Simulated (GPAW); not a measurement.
Crystal: Cr3GaN.

```xyz
5
Lattice="3.8292 0.0000 0.0000 0.0000 3.8292 0.0000 0.0000 0.0000 3.8292" Properties=species:S:1:pos:R:3 pbc="T T T"
Ga    0.0000    0.0000    0.0000
Cr    1.9146    1.9146    0.0000
Cr    0.0000    1.9146    1.9146
Cr    1.9146    0.0000    1.9146
N     1.9146    1.9146    1.9146
```

The cell comes from a database or a generator and needn't be the stable form of this composition.

Base run:

* Program: GPAW 26.7.0
* Functional: PBEsol
* Potentials or basis: PAW data sets generated in the run's folder for this functional
* Cutoff: 800 eV
* Basis: pw
* k mesh: 7 × 7 × 7
* Occupations: fermi-dirac, width 0.05 eV
* Spin: collinear spin, ferromagnetic start
* Starting moments: [0.0, 3.0, 3.0, 3.0, 0.0] μB
* Hubbard terms: Cr d U = 4 eV

Its results: pressure 48.0 GPa; net moment 10.16 μB per cell; site moments Ga -0.28; Cr +3.29; N -0.08 μB.

Task: The run is repeated on the same cell with these changes: hubbard terms from Cr d U = 4 eV to Cr d U = 6 eV. What comes out?

Result: Pressure 59.7 GPa; net moment 10.48 μB per cell; site moments Ga -0.30; Cr +3.42; N -0.04 μB.

Caveats: the pressure on the cell as given is tens of GPa; only a ferromagnetic start was run, and an antiferromagnetic order may lie lower in energy.

Not every run made on this cell is shown here.

Of two timed runs behind this (PBEsol+U band structure; inputs of 5 atoms), the shorter took 4.1 min of wall time and the longer 4.2 min, on one thread of AMD EPYC 7R43 (Zen 3). The hosts were shared, so the times are rough.
